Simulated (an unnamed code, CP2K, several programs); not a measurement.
Energy against volume for a 12-atom cell of ZrAs2 started from a crystallographic database, at fixed shape and fractional coordinates, computed by several methods (PBE and r2SCAN, where shown, with plane waves in the unnamed code); the cell shown is that of r2SCAN. With free coordinates or axes held, a curve is too stiff, and on another method's shape its minimum isn't the method's own volume. The symmetry is Pnma (No. 62, orthorhombic); a = 6.821 Å, b = 3.722 Å, c = 9.079 Å in the conventional setting, 19.21 Å³ an atom. Zr is surrounded by 9 As at 2.79–2.97 Å; As is surrounded by 5 Zr at 2.82–2.97 Å and 2 As at 2.92 Å; As is surrounded by 4 As at 2.57–2.92 Å and 4 Zr at 2.79–2.89 Å. Calculated for a static, non-magnetic cell. Energies count from each curve's lowest point; fits are third-order Birch-Murnaghan.

```
CELL_PARAMETERS angstrom
6.82114 0.00000 0.00000
0.00000 3.72238 0.00000
0.00000 0.00000 9.07937
ATOMIC_POSITIONS crystal
Zr 0.77488 0.75000 0.83880
Zr 0.22512 0.25000 0.16120
Zr 0.72512 0.25000 0.33880
Zr 0.27488 0.75000 0.66120
As 0.91500 0.75000 0.14873
As 0.08500 0.25000 0.85127
As 0.58500 0.25000 0.64873
As 0.41500 0.75000 0.35127
As 0.88224 0.75000 0.54200
As 0.11776 0.25000 0.45800
As 0.61776 0.25000 0.04200
As 0.38224 0.75000 0.95800
```

Q: r2SCAN, on the shape of its own relaxed cell, gives
```
V (Å³/atom)  E (meV/atom)
     18.058         28.97
     18.635          6.99
     19.211          0.00
     19.787          5.88
     20.364         22.78
```
What equilibrium volume and bulk modulus follow?

A: V₀ = 19.22 Å³ an atom and B₀ = 119 GPa.

Q: PBE/DZVP (CP2K), on the shape of the cell shown, gives

| V (Å³/atom) | E (meV/atom) |
| --- | --- |
| 16.906 | 145.69 |
| 18.058 | 37.98 |
| 19.211 | 0.00 |
| 20.364 | 12.99 |
| 21.516 | 63.48 |

What equilibrium volume and bulk modulus follow?

A: V₀ = 19.44 Å³ an atom and B₀ = 111 GPa.

PBE, on the shape of its own relaxed cell:
```
V (Å³/atom)  E (meV/atom)
     18.190         27.71
     18.771          6.76
     19.351          0.00
     19.932          5.40
     20.512         21.20
```
V₀ = 19.37 Å³ an atom and B₀ = 111 GPa.

light PBE (260 eV and a coarse mesh), on the shape of the cell shown:
```csv
V (Å³/atom),E (meV/atom)
17.674,74.57
18.443,18.34
19.211,0.00
19.980,4.04
20.748,20.18
21.516,60.56
```
The points scatter about the fit by more than 0.3 meV an atom, since at so low a cutoff the number of plane waves jumps with the volume, so no fit is quoted.

PBE/SZV (CP2K), on the shape of the cell shown:
```tsv
V (Å³/atom)	E (meV/atom)
16.906	192.33
18.058	56.16
19.211	0.00
20.364	1.89
21.516	45.91
```
V₀ = 19.73 Å³ an atom and B₀ = 118 GPa.

Wall time of the runs with 12 atoms in the input, where recorded: PBE single point in the unnamed code (11 runs), 4.5 to 17 s each; r2SCAN single point in the unnamed code (5 runs), 36 to 43 s each. They ran on 2 threads of Arm Neoverse V1. The times give a sense of scale, and aren't a controlled comparison. The hosts were shared with other jobs. The unnamed code was a development build.
